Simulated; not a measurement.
Input and output of a single-point calculation on a 12-atom cell of TaNO (C2/m) from a materials database (a plane-wave code, HSE06). Cell and atoms come from a relaxation with r2SCAN.

```yaml
crystal:
  lattice:
    - [6.5312429076, -1.9284503371, -0.001582999]
    - [6.5312429076, 1.9284503371, -0.001582999]
    - [-2.0400079549, 0.0, 6.4049482787]
  atoms:
    - { symbol: Ta, position: [0.6022888059, 0.6022888059, 0.2078098308] }
    - { symbol: Ta, position: [0.3977111941, 0.3977111941, 0.7921901692] }
    - { symbol: Ta, position: [0.3114531939, 0.3114531939, 0.1950876507] }
    - { symbol: Ta, position: [0.6885468061, 0.6885468061, 0.8049123493] }
    - { symbol: "N", position: [0.7585978544, 0.7585978544, 0.1476347263] }
    - { symbol: "N", position: [0.2414021456, 0.2414021456, 0.8523652737] }
    - { symbol: "N", position: [0.4457433739, 0.4457433739, 0.1369748379] }
    - { symbol: "N", position: [0.5542566261, 0.5542566261, 0.8630251621] }
    - { symbol: O, position: [0.6402777798, 0.6402777798, 0.5064808869] }
    - { symbol: O, position: [0.3597222202, 0.3597222202, 0.4935191131] }
    - { symbol: O, position: [0.8649387565, 0.8649387565, 0.7892356042] }
    - { symbol: O, position: [0.1350612435, 0.1350612435, 0.2107643958] }
kpoints:
  mp_grid: { grid: [4, 4, 2] }
  band_path:
    path:
      - [0.0, 0.0, 0.0]
      - [-0.2740101732, 0.2740101732, 0.0]
      - [-0.7259898268, -0.2740101732, 0.0]
      - [-0.5, -0.5, 0.0]
      - [-0.5, -0.5, 0.5]
      - [-0.7401604551, -0.2598395449, 0.5]
      - [-0.2598395449, 0.2598395449, 0.5]
      - [0.0, 0.0, 0.5]
      - [-0.5, 0.0, 0.5]
      - [0.166667, -0.166667, 0.0]
      - [0.135417, 0.135417, 0.197917]
    npoints: 1
hamiltonian:
  xc: hse06
scf:
  occupations: { method: fixed }
  n_extra_bands: 7
output:
  forces: true
  stress: true
  eigenvalues: true
  write_density: true
  write_potential: true
  elf: true
  volumetric_format: npy
```

In the abridged output below, numbers in square brackets stand for lines, or ends of lines, that were taken out.
```
Functional definition: HSE06
Crystal: 12 atoms, lattice volume = 161.330 Å³
Basis set: ecut = 420 eV, 3163 PW (Γ)
Bands: 55, of which v1, the nominal top of the filled ones, is band 48 counted from 1 (47 counted from 0)
Symmetry: 4 space group operations
Space group: C2/m (ITA 12)
k-points: 14 of 32
[warm-up without exact exchange]
SCF 1 stopped early in 5 iterations: F = -43547.598573 eV  dr2 = 6.89e-5
[exact exchange on]
Exchange kernel: α = 0.2500, screened, ω = 0.2079 Å⁻¹, Wigner–Seitz truncation, v(0) = 1028.7842 eV·Å³, q-mesh 4×4×2
preconditioner: auto → none  [insulator: Δε(μ)=3.672 eV  ℏωp=23.4 eV]
SCF 2 stopped early in 8 iterations: F = -43548.995362 eV  dr2 = 8.95e-6
hybrid outer 1: dexx = +6.063e-2 eV, tail = 8.54e-5 eV
SCF 3 converged in 7 iterations: F = -43548.994577 eV  dr2 = 3.61e-9
hybrid outer 2: dexx = +3.460e-6 eV, tail = 2.58e-8 eV, Δε = 1.79e-3 eV, ΔF = 3.94e-3 eV/Å
NSCF: frozen V_eff on 11 k-points
Free energy (F): -43548.994578 eV
Fermi energy:    8.371275 eV
--- Forces (eV/Å), atoms counted from 1 ---
[1]
--- Stress (GPa, compression-positive) ---
       -1.066581       0.000000       0.103277
        0.000000      -0.811903       0.000000
        0.103277       0.000000      -1.563575
  P = ⅓ Tr σ = -1.1474 GPa (-11.474 kbar)
--- Band table (eV; the first three rows and the last of 14) ---
  k-point 0: bands = […, 6.5145, 7.2640, 7.5954, 7.6123, 7.6574, 8.1752, 12.0608, 12.3229, 12.5724, 12.9878, …]
  k-point 1: bands = […, 6.8734, 7.0516, 7.3451, 7.5114, 7.5869, 8.2088, 11.9145, 12.3319, 13.0586, 13.3063, …]
  k-point 2: bands = […, 6.7997, 7.2094, 7.4442, 7.5597, 7.7453, 8.3713, 12.4648, 12.8521, 12.9772, 13.0152, …]
  k-point 13: bands = […, 6.6864, 6.8865, 7.2611, 7.8893, 7.9967, 8.2404, 12.1674, 12.5872, 13.0938, 13.2365, …]
```

**Question.** Give the withheld lines. They hold the forces.

**Answer.**
```
[1]
  atom   1  Ta      0.02743      0.00000      0.00152
  atom   2  Ta    -0.02743      0.00000    -0.00152
  atom   3  Ta      0.02217      0.00000      0.01164
  atom   4  Ta    -0.02217      0.00000    -0.01164
  atom   5  N     -0.06336      0.00000    -0.08300
  atom   6  N       0.06336      0.00000      0.08300
  atom   7  N     -0.01302      0.00000    -0.06969
  atom   8  N       0.01302      0.00000      0.06969
  atom   9  O     -0.01106      0.00000      0.00826
  atom  10  O       0.01106      0.00000    -0.00826
  atom  11  O     -0.04251      0.00000    -0.00273
  atom  12  O       0.04251      0.00000      0.00273
```

The HSE06 gap is indirect, 3.40 eV (Γ–C (0.61 of the way from Γ) to k = (0.135, 0.135, 0.198)), below the direct gap of 3.66 eV at Y₂. The mean pressure at these positions is -1.1 GPa, compression counted positive. (The program warns that its thresholds are loose for a hybrid's stress.) The largest force is 0.10 eV/Å.

**Question.** What wall time did it need on 1 × NVIDIA H100 80GB HBM3 with 2 threads of AMD EPYC 7R13 Processor (Zen 3) (shared host), load about 1.4 per core, and what peak of host memory did it reach?

**Answer.** About 69 s, with a peak of 2.7 GiB.

No spin polarisation and no zero-point or thermal motion.

Spin-orbit coupling is left out, which matters wherever the heavy atoms make up the band edges.

The meshes of the hybrids are coarse, so their gaps aren't converged to the digits shown.
